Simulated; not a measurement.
# Bands of ScF₃

```
Sc F
1.0
     2.87273    1.65857    2.35612
    -2.87273    1.65857    2.35612
     0.00000   -3.31714    2.35612
Sc F
1 3
Direct
  0.00000 0.00000 0.00000
  0.50000 0.98843 0.01157
  0.01157 0.50000 0.98843
  0.98843 0.01157 0.50000
```

Atoms are numbered in the order listed.

The cell is the one relaxed in the Materials Project (mp-559092), not relaxed further here; entries there can be hypothetical.

These are results of an electronic-structure code, DFT, LDA, all-electron LAPW, scalar-relativistic, not measurements.

Numerical set-up: a Γ-centred 8×8×8 k mesh, Fermi–Dirac smearing of 0.01 eV, basis error target 1 meV/atom, no spin polarisation.

Points in fractions of the reciprocal vectors of this cell: Γ (0, 0, 0), T (0.5, 0.5, 0.5), H2 (0.503, 0.497, 0.5), H0 (0.5, -0.497, 0.497), L (0.5, 0, 0), S0 (0.499, -0.499, 0), S2 (0.501, 0, 0.499), F (0.5, 0, 0.5). The path joins them by straight lines in the order Γ–T–H2–H0–L–Γ–S0–S2–F; legs that retrace an earlier one aren't tabulated. Energies are in eV from the top of the valence band.

Q: Metal or insulator at this level of theory?

A: An insulator or semiconductor: gap 5.99 eV, indirect from T (0.5, 0.5, 0.5) to Γ.

Q: Tabulate bands 17 to 22, counted from the lowest band of the run, along the path.

A: 
```tsv
k (1/Å)	point	band 17	band 18	band 19	band 20	band 21	band 22
0.00	Γ	-0.55	-0.54	-0.54	-0.53	5.99	6.01
0.33		-0.75	-0.55	-0.55	-0.47	6.21	6.22
0.67		-1.35	-0.41	-0.39	-0.28	6.74	6.75
1.00		-1.91	-0.14	-0.12	-0.09	7.26	7.27
1.33	T	-2.15	-0.01	0.00	0.00	7.48	7.48
1.34		-2.15	-0.01	0.00	0.00	7.48	7.48
1.34		-2.15	-0.01	0.00	0.00	7.48	7.48
1.34		-2.15	-0.01	0.00	0.00	7.48	7.48
1.34	H2	-2.15	-0.01	0.00	0.00	7.48	7.48
1.72		-1.78	-0.26	-0.26	-0.01	7.15	7.16
2.11		-1.05	-0.90	-0.89	-0.01	6.85	6.86
2.49		-1.78	-0.26	-0.26	-0.01	7.15	7.16
2.87	H0	-2.15	-0.01	0.00	0.00	7.48	7.48
3.15		-1.96	-0.13	-0.09	-0.05	7.28	7.37
3.42		-1.46	-0.37	-0.33	-0.19	6.78	7.12
3.69		-0.83	-0.70	-0.53	-0.44	6.26	6.90
3.96	L	-1.10	-0.65	-0.53	-0.52	6.03	6.82
4.16		-1.00	-0.64	-0.53	-0.53	6.03	6.70
4.35		-0.81	-0.60	-0.54	-0.53	6.02	6.41
4.54		-0.62	-0.56	-0.54	-0.53	6.00	6.12
4.73	Γ	-0.55	-0.54	-0.54	-0.53	5.99	6.01
5.01		-0.65	-0.61	-0.60	-0.51	6.12	6.13
5.28		-0.80	-0.76	-0.74	-0.34	6.42	6.43
5.55		-0.94	-0.86	-0.86	-0.12	6.73	6.73
5.82	S0	-1.05	-0.90	-0.89	-0.01	6.85	6.86
6.10		-1.31	-0.58	-0.56	-0.07	6.82	6.94
6.37		-1.46	-0.37	-0.33	-0.19	6.79	7.12
6.64		-1.31	-0.58	-0.56	-0.07	6.82	6.94
6.91	S2	-1.05	-0.90	-0.89	-0.01	6.85	6.86
6.91		-1.05	-0.90	-0.89	-0.01	6.85	6.86
6.91		-1.05	-0.90	-0.89	-0.01	6.85	6.86
6.91		-1.05	-0.90	-0.89	-0.01	6.85	6.86
6.91	F	-1.05	-0.90	-0.89	-0.01	6.85	6.86
```

The run behind this (4 atoms in its input) took 49 s on one thread (processor not recorded). Command: `dft run input.yaml --threads 1 --pin off --max-ram 3072MiB --backend cpu --events-out ev --progress --plain --runs-dir out`. The program was a development build.
